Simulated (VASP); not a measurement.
# Mg3Sb2 (P-3m1) in VASP: settings compared

One crystal, Mg3Sb2, is run at these levels: revPBE+D3, revPBE+D3(BJ), revPBE+D4; tasks: relaxation of cell and atoms.

All numbers are computed with VASP 6.6.1; they aren't measurements. Logs are shortened: lines on timing, memory, paths and dates and some standing lists are left out, and cuts for length are marked.

### 1 Starting point

The structure is trigonal, space group P-3m1 (No. 164). Conventional cell: a = 4.582 Å, b = 4.582 Å, c = 7.244 Å, α = 90.00°, β = 90.00°, γ = 120.00°. Sb (site symmetry 3m) is surrounded by 7 Mg at 2.82 to 3.15 Å. Around Mg (site symmetry -3m) lie 6 Sb at 3.15 Å. Around Mg (site symmetry 3m) lie 4 Sb at 2.82 to 2.86 Å.

### 2 Relaxation of cell and atoms, revPBE+D3

INCAR reads:

```
PREC = Accurate
ENCUT = 600
EDIFF = 1E-7
ISMEAR = -1
SIGMA = 0.05
LREAL = F
LASPH = T
NELM = 100
ALGO = Normal
ISIF = 3
LWAVE = F
LCHARG = F
GGA = RE
IVDW = 11
IBRION = 2
NSW = 40
EDIFFG = -0.01
```

KPOINTS reads:

```
Automatic mesh
0
Gamma
  7 7 4
```

POSCAR reads:

```
Mg3Sb2
1.0
    4.5820000000      0.0000000000      0.0000000000
   -2.2910000000      3.9681284001      0.0000000000
    0.0000000000      0.0000000000      7.2440000000
Sb Mg
2 3
Direct
    0.6666666667      0.3333333333      0.7650000000
    0.3333333333      0.6666666667      0.2350000000
    0.0000000000      0.0000000000      0.0000000000
    0.6666666667      0.3333333333      0.3700000000
    0.3333333333      0.6666666667      0.6300000000
```

Potentials or basis: VASP PAW PBE potentials, release 64 (Sb, Mg).

Run with:

```console
$ cat potpaw_PBE.64/Sb/POTCAR potpaw_PBE.64/Mg/POTCAR > POTCAR
$ mpirun -np 1 vasp_std > vasp.out
```

OUTCAR:

```text
PREC = Accurate
   ENCUT = 600
   EDIFF = 1E-7
   ISMEAR = -1
   LREAL = F
   LASPH = T
   NELM = 100
   ISIF = 3
   GGA = RE
   IVDW = 11
   IBRION = 2
   NSW = 40
   EDIFFG = -0.01
 IVDW          = 11

 ion  position               nearest neighbor table
   1  0.667  0.333  0.765-   5 2.82   5 2.82   5 2.82   4 2.86   3 3.15   3 3.15   3 3.15
   2  0.333  0.667  0.235-   4 2.82   4 2.82   4 2.82   5 2.86   3 3.15   3 3.15   3 3.15
   3  0.000  0.000  0.000-   1 3.15   2 3.15   2 3.15   1 3.15   1 3.15   2 3.15
   4  0.667  0.333  0.370-   2 2.82   2 2.82   2 2.82   1 2.86   5 3.25   5 3.25   5 3.25
   5  0.333  0.667  0.630-   1 2.82   1 2.82   1 2.82   2 2.86   4 3.25   4 3.25   4 3.25

  LATTYP: Found a hexagonal cell.
 ALAT       =     4.5820000000
 C/A-ratio  =     1.5809690092

  Lattice vectors:

 A1 = (   4.5820000000,   0.0000000000,   0.0000000000)
 A2 = (  -2.2910000000,   3.9681284001,   0.0000000000)
 A3 = (   0.0000000000,   0.0000000000,   7.2440000000)

Analysis of symmetry for initial positions (statically):
=====================================================================
 Subroutine PRICEL returns:
 Original cell was already a primitive cell.

 Routine SETGRP: Setting up the symmetry group for a
 hexagonal supercell.

 Subroutine GETGRP returns: Found 12 space group operations
 (whereof 12 operations were pure point group operations)
 out of a pool of 24 trial point group operations.

The static configuration has the point symmetry D_3d.

Analysis of symmetry for dynamics (positions and initial velocities):
=====================================================================
 Subroutine PRICEL returns:
 Original cell was already a primitive cell.

 Routine SETGRP: Setting up the symmetry group for a
 hexagonal supercell.

 Subroutine GETGRP returns: Found 12 space group operations
 (whereof 12 operations were pure point group operations)
 out of a pool of 24 trial point group operations.

The dynamic configuration has the point symmetry D_3d.

 Subroutine INISYM returns: Found 12 space group operations
 (whereof 12 operations are pure point group operations),
 and found     1 'primitive' translations

----------------------------------------------------------------------------------------

                                     Primitive cell

  volume of cell :     131.7101

  direct lattice vectors                    reciprocal lattice vectors
     4.582000000  0.000000000  0.000000000     0.218245308  0.126003987  0.000000000
    -2.291000000  3.968128400  0.000000000     0.000000000  0.252007974  0.000000000
     0.000000000  0.000000000  7.244000000     0.000000000  0.000000000  0.138045279

  length of vectors
     4.582000000  4.582000000  7.244000000     0.252007974  0.252007974  0.138045279

  position of ions in fractional coordinates (direct lattice)
     0.666666667  0.333333333  0.765000000
     0.333333333  0.666666667  0.235000000
     0.000000000  0.000000000  0.000000000
     0.666666667  0.333333333  0.370000000
     0.333333333  0.666666667  0.630000000

  ion indices of the primitive-cell ions
   primitive index   ion index
                 1           1
                 2           2
                 3           3
                 4           4
                 5           5

----------------------------------------------------------------------------------------

 KPOINTS: Automatic mesh

Automatic generation of k-mesh.
 Grid dimensions read from file:
 generate k-points for:    7    7    4

 Generating k-lattice:

  Cartesian coordinates                     Fractional coordinates (reciprocal lattice)
     0.031177901  0.018000570  0.000000000     0.142857143  0.000000000  0.000000000
     0.000000000  0.036001139  0.000000000     0.000000000  0.142857143  0.000000000
     0.000000000  0.000000000  0.034511320     0.000000000  0.000000000  0.250000000

  Length of vectors
     0.036001139  0.036001139  0.034511320

  Shift w.r.t. Gamma in fractional coordinates (k-lattice)
     0.000000000  0.000000000  0.000000000

 Subroutine IBZKPT returns following result:
 ===========================================

 Found     28 irreducible k-points:

 Following reciprocal coordinates:
            Coordinates               Weight
  0.000000  0.000000  0.000000      1.000000
  0.142857 -0.000000  0.000000      6.000000
  0.285714 -0.000000  0.000000      6.000000
  0.428571 -0.000000  0.000000      6.000000
  0.142857  0.142857  0.000000      6.000000
  0.285714  0.142857  0.000000     12.000000
[... 16 lines left out ...]
  0.285714 -0.000000  0.500000      6.000000
  0.428571 -0.000000  0.500000      6.000000
 [... further k-points ...]
   k-points           NKPTS =     28   k-points in BZ     NKDIM =     28   number of bands    NBANDS=     12
   number of dos      NEDOS =    301   number of ions     NIONS =      5
   total plane-waves  NPLWV =  96000
   dimension x,y,z NGX =    40 NGY =   40 NGZ =   60
   dimension x,y,z NGXF=    80 NGYF=   80 NGZF=  120
   ions per type =               2   3
   NGX,Y,Z   is equivalent  to a cutoff of  14.51, 14.51, 13.77 a.u.
   NGXF,Y,Z  is equivalent  to a cutoff of  29.03, 29.03, 27.54 a.u.
 SYSTEM =  unknown system
   PREC   = accura    normal or accurate (medium, high low for compatibility)
   ISTART =      0    job   : 0-new  1-cont  2-samecut
   ICHARG =      2    charge: 1-file 2-atom 10-const
   ISPIN  =      1    spin polarized calculation?
   LNONCOLLINEAR =      F non collinear calculations
   LSORBIT =      F    spin-orbit coupling
   LASPH  =      T    aspherical Exc in radial PAW
   ENCUT  =  600.0 eV  44.10 Ry    6.64 a.u.   9.15  9.15 14.47*2*pi/ulx,y,z
   NELM   =    100;   NELMIN=  2; NELMDL= -5     # of ELM steps
   EDIFF  = 0.1E-06   stopping-criterion for ELM
   LREAL  =      F    real-space projection
   EDIFFG = -.1E-01   stopping-criterion for IOM
   NSW    =     40    number of steps for IOM
   IBRION =      2    ionic relax: 0-MD 1-quasi-New 2-CG
   NFREE  =      1    steps in history (QN), initial steepest desc. (CG)
   ISIF   =      3    stress and relaxation
   ISYM   =      2    0-nonsym 1-usesym 2-fastsym
   POTIM  = 0.5000    time-step for ionic-motion
   TEBEG  =    0.0;   TEEND  =   0.0 temperature during run
   PSTRESS=    0.0 pullay stress
   NELECT =      16.0000    total number of electrons
   NUPDOWN=      -1.0000    fix difference up-down
   EMIN   =  10.00;   EMAX   =-10.00  energy-range for DOS
   EFERMI =   0.00;   METHOD = LEGACY
   ISMEAR =    -1;   SIGMA  =   0.05  broadening in eV -4-tet -1-fermi 0-gaus
   EFERMI_NEDOS =   21; number of points for ismear=-14 and -15
   IALGO  =     38    algorithm
   IMIX   =      4    mixing-type and parameters
     AMIX     =   0.40;   BMIX     =  1.00
     AMIX_MAG =   1.60;   BMIX_MAG =  1.00
  volume/ion in A,a.u.               =      26.34       177.76
  Fermi-wavevector in a.u.,A,eV,Ry     =   0.810790  1.532171  8.944205  0.657381
  Thomas-Fermi vector in A             =   1.920030
   LORBIT       =      0    0 simple, 1 ext, 2 COOP (PROOUT), +10 PAW based schemes
   GGA     = RE    functional components
   LHFCALC =     F    Hartree Fock is set to
   AEXX    =    0.0000 exact exchange contribution
   IVDW    =    11    specifies the selected vdW correction
   LEPSILON=     F    determine dielectric tensor
   LRPA    =     F    only Hartree local field effects (RPA)
 conjugate gradient relaxation of ions
 non-spin polarized calculation
  energy-cutoff  :      600.00
  volume of cell :      131.71
 maximum number of plane-waves:      4408
 NGX is ok and might be reduce to    40
   NGX = 19   NGY = 19   NGZ = 29

--------------------------------------- Ionic step        1  -------------------------------------------

 number of electron      16.0000000 magnetization

 Free energy of the ion-electron system (eV)
  ---------------------------------------------------
  ext. energy  EPLUGINS =         0.00000000
  ---------------------------------------------------
  free energy    TOTEN  =       -13.53071584 eV

  energy without entropy =      -13.53040606  energy(sigma->0) =      -13.53056095

------------------------ aborting loop because EDIFF is reached ----------------------------------------

 Edisp (eV)   -2.22727

 E8    (eV) :    -1.0359

  FORCE on cell =-STRESS in cart. coord.  units (eV):
  Direction    XX          YY          ZZ          XY          YZ          ZX
  --------------------------------------------------------------------------------------
  -------------------------------------------------------------------------------------
  Total      -0.49971    -0.49971     0.43518    -0.00000     0.00000    -0.00000
  in kB      -6.07863    -6.07863     5.29367    -0.00000     0.00000    -0.00000
  external pressure =       -2.29 kB  Pullay stress =        0.00 kB
[... 282 lines left out ...]
  energy  without entropy=      -15.7918720938  energy(sigma->0) =      -15.79217655

--------------------------------------- Ionic step        8  -------------------------------------------

 number of electron      15.9999999 magnetization

 Free energy of the ion-electron system (eV)
  ---------------------------------------------------
  ext. energy  EPLUGINS =         0.00000000
  ---------------------------------------------------
  free energy    TOTEN  =       -13.55017103 eV

  energy without entropy =      -13.54956542  energy(sigma->0) =      -13.54986823

 E-fermi :   4.7155     XC(G=0):  -8.7425

 val. band max:        4.6162395232   @ k =   0.0000   0.0000   0.0000
 cond. band min:       4.9071645171   @ k =   0.0000   0.4286   0.2500
 fundamental gap:      0.2909249939
 Fermi energy:         4.7154502888

 k-point     1 :       0.0000    0.0000    0.0000
  band No.  band energies     occupation
      1      -5.7184      2.00000
      2      -4.4647      2.00000
      3      -0.3325      2.00000
      4       3.5167      2.00000
      5       3.5167      2.00000
      6       4.2204      1.99990
      7       4.2204      1.99990
      8       4.6162      1.75826
      9       5.8392      0.00000
     10       5.9245      0.00000
     11       7.6844      0.00000
     12       7.6844      0.00000
[... 331 lines left out ...]
 k-point    24 :       0.4286   -0.0000    0.5000
  band No.  band energies     occupation
      1      -4.4655      2.00000
      2      -4.3956      2.00000
      3      -0.1986      2.00000
      4       0.1210      2.00000
      5       2.7817      2.00000
      6       2.8568      2.00000
      7       2.9984      2.00000
      8       3.0447      2.00000
      9       5.1349      0.00045
     10       6.0394      0.00000
     11       6.5045      0.00000
     12       6.9472      0.00000

 [... further k-points ...]

------------------------ aborting loop because EDIFF is reached ----------------------------------------

 Edisp (eV)   -2.24233

 E8    (eV) :    -1.0399

  FORCE on cell =-STRESS in cart. coord.  units (eV):
  Direction    XX          YY          ZZ          XY          YZ          ZX
  --------------------------------------------------------------------------------------
  -------------------------------------------------------------------------------------
  Total       0.01431     0.01431     0.00302    -0.00000     0.00000     0.00000
  in kB       0.17643     0.17643     0.03725    -0.00000     0.00000     0.00000
  external pressure =        0.13 kB  Pullay stress =        0.00 kB
[... 20 lines left out ...]
  FREE ENERGIE OF THE ION-ELECTRON SYSTEM (eV)
  ---------------------------------------------------
  free  energy   TOTEN  =       -15.7925018827 eV

  energy  without entropy=      -15.7918962808  energy(sigma->0) =      -15.79219908

 reached required accuracy - stopping structural energy minimisation
```

Wall time 3 min (1 thread of Intel Xeon Platinum 8559C (Emerald Rapids), shared host); peak memory 0.35 GiB.

What came out:

```
Free energy                            : -15.7925 eV
Relaxed volume                         : 26.00 Å³/atom
Relaxed cell                           : a = 4.554 Å, b = 4.554 Å, c = 7.237 Å, α = 90.00°, β = 90.00°, γ = 120.00°
Space group after relaxing (to 0.05 Å) : P-3m1 (No. 164)
Energy gained by relaxing              : 6.9 meV/atom
Ionic steps                            : 8
Pressure after relaxing                : 0.0 GPa
Largest force after relaxing           : 0.007 eV/Å
Band gap on the k mesh                 : 0.29 eV, indirect (least direct gap 1.22 eV)
Dispersion energy per atom             : -0.448 eV
```

Forces on the atoms (eV/Å):
```
Sb   0.000  0.000 -0.007
Sb   0.000  0.000  0.007
Mg   0.000  0.000  0.000
Mg   0.000  0.000 -0.007
Mg   0.000  0.000  0.007
```

Step by step:
| step | energy change (eV) | largest force (eV/Å) | pressure (GPa) | volume (Å³) |
| --- | --- | --- | --- | --- |
| 1 | 0.0000 | 0.4314 | -0.23 | 131.71 |
| 2 | -0.0221 | 0.2612 | -0.13 | 130.99 |
| 3 | -0.0297 | 0.0970 | 0.05 | 130.21 |
| 4 | -0.0333 | 0.0415 | -0.03 | 130.26 |
| 5 | -0.0344 | 0.0214 | -0.11 | 130.31 |
| 6 | -0.0344 | 0.0120 | -0.10 | 130.31 |
| 7 | -0.0345 | 0.0061 | 0.06 | 129.86 |
| 8 | -0.0345 | 0.0071 | 0.01 | 129.99 |

Final structure:
```
CELL_PARAMETERS angstrom
4.55429 0.00000 0.00000
-2.27714 3.94413 0.00000
0.00000 0.00000 7.23662
ATOMIC_POSITIONS crystal
Sb 0.66667 0.33333 0.77344
Sb 0.33333 0.66667 0.22656
Mg 0.00000 0.00000 0.00000
Mg 0.66667 0.33333 0.36612
Mg 0.33333 0.66667 0.63388
```

Caveat: the PAW data sets were made with another functional, which shifts forces and pressure a little; spin-orbit coupling is left out, which moves the levels of the heavy elements; an odd mesh through Γ misses points on the zone boundary, where band edges often lie.

### 3 Relaxation of cell and atoms, revPBE+D3(BJ)

INCAR reads:

```
SYSTEM = Mg3Sb2
  PREC = Accurate
  ENCUT = 600
  EDIFF = 1E-7
  ISMEAR = -1
  SIGMA = 0.05
  LREAL = .FALSE.
  LASPH = .TRUE.
  NELM = 100
  ALGO = Fast
  ISIF = 3
  LWAVE = .FALSE.
  LCHARG = .FALSE.
  GGA = RE
  IVDW = 12
  IBRION = 2
  NSW = 40
  EDIFFG = -0.01
```

KPOINTS reads:

```
Automatic mesh
0
G
  7 7 4
  0 0 0
```

POSCAR is that of step 2.

Potentials or basis: VASP PAW PBE potentials, release 64 (Sb, Mg).

Run with:

```console
$ cat potpaw_PBE.64/Sb/POTCAR potpaw_PBE.64/Mg/POTCAR > POTCAR
$ mpirun -np 1 vasp_std > vasp.out
```

Wall time 4.2 min (1 thread of Intel Xeon Platinum 8559C (Emerald Rapids), shared host); peak memory 0.36 GiB.

The run converged. Its results:

```yaml
Free_energy: -16.9396 eV
Relaxed_volume: 24.68 Å³/atom
Relaxed_cell: a = 4.487 Å, b = 4.487 Å, c = 7.076 Å, α = 90.00°, β = 90.00°, γ = 120.00°
Space_group_after_relaxing_to_0.05_Å: P-3m1 (No. 164)
Energy_gained_by_relaxing: 23.7 meV/atom
Ionic_steps: 10
Pressure_after_relaxing: 0.0 GPa
Largest_force_after_relaxing: 0.008 eV/Å
Band_gap_on_the_k_mesh: 0.26 eV, indirect (least direct gap 1.30 eV)
Dispersion_energy_per_atom: -0.704 eV
```

Forces in eV/Å, atoms in the order of the input:
```
Sb   0.000  0.000  0.002
Sb   0.000  0.000 -0.002
Mg   0.000  0.000  0.000
Mg   0.000  0.000  0.008
Mg   0.000  0.000 -0.008
```

Step by step:
| step | energy change (eV) | largest force (eV/Å) | pressure (GPa) | volume (Å³) |
| --- | --- | --- | --- | --- |
| 1 | 0.0000 | 0.5216 | -2.34 | 131.71 |
| 2 | -0.0826 | 0.4983 | 0.07 | 124.51 |
| 3 | -0.0846 | 0.4924 | 0.56 | 123.28 |
| 4 | -0.1076 | 0.2563 | 0.28 | 123.38 |
| 5 | -0.1164 | 0.0722 | 0.01 | 123.49 |
| 6 | -0.1182 | 0.0272 | -0.04 | 123.55 |
| 7 | -0.1183 | 0.0160 | -0.05 | 123.57 |
| 8 | -0.1183 | 0.0115 | 0.03 | 123.37 |
| 9 | -0.1183 | 0.0117 | 0.02 | 123.38 |
| 10 | -0.1184 | 0.0075 | 0.02 | 123.40 |

Final structure:
```cif
data_structure
_symmetry_space_group_name_H-M 'P 1'
_symmetry_Int_Tables_number 1
_cell_length_a 4.4874
_cell_length_b 4.4874
_cell_length_c 7.0760
_cell_angle_alpha 90.000
_cell_angle_beta 90.000
_cell_angle_gamma 120.000
_cell_volume 123.40
loop_
_atom_site_label
_atom_site_type_symbol
_atom_site_fract_x
_atom_site_fract_y
_atom_site_fract_z
_atom_site_occupancy
Sb1 Sb 0.66667 0.33333 0.77849 1
Sb2 Sb 0.33333 0.66667 0.22151 1
Mg1 Mg 0.00000 0.00000 0.00000 1
Mg2 Mg 0.66667 0.33333 0.36871 1
Mg3 Mg 0.33333 0.66667 0.63129 1
```

Levels at points of the mesh, in eV from the valence-band top:
| k point | band 4 | band 5 | band 6 | band 7 | band 8 | band 9 | band 10 | band 11 | band 12 |
| --- | --- | --- | --- | --- | --- | --- | --- | --- | --- |
| (0.00, 0.00, 0.00) | -1.24 | -1.24 | -0.47 | -0.47 | 0.00 | 1.30 | 1.44 | 3.03 | 3.03 |
| (0.00, 0.00, 0.50) | -3.19 | -0.88 | -0.88 | -0.86 | -0.86 | 1.80 | 2.07 | 2.65 | 2.65 |

Caveat: the PAW data sets were made with another functional, which shifts forces and pressure a little; spin-orbit coupling is left out, which moves the levels of the heavy elements; an odd mesh through Γ misses points on the zone boundary, where band edges often lie.

(Continued in part 2 of 2.)
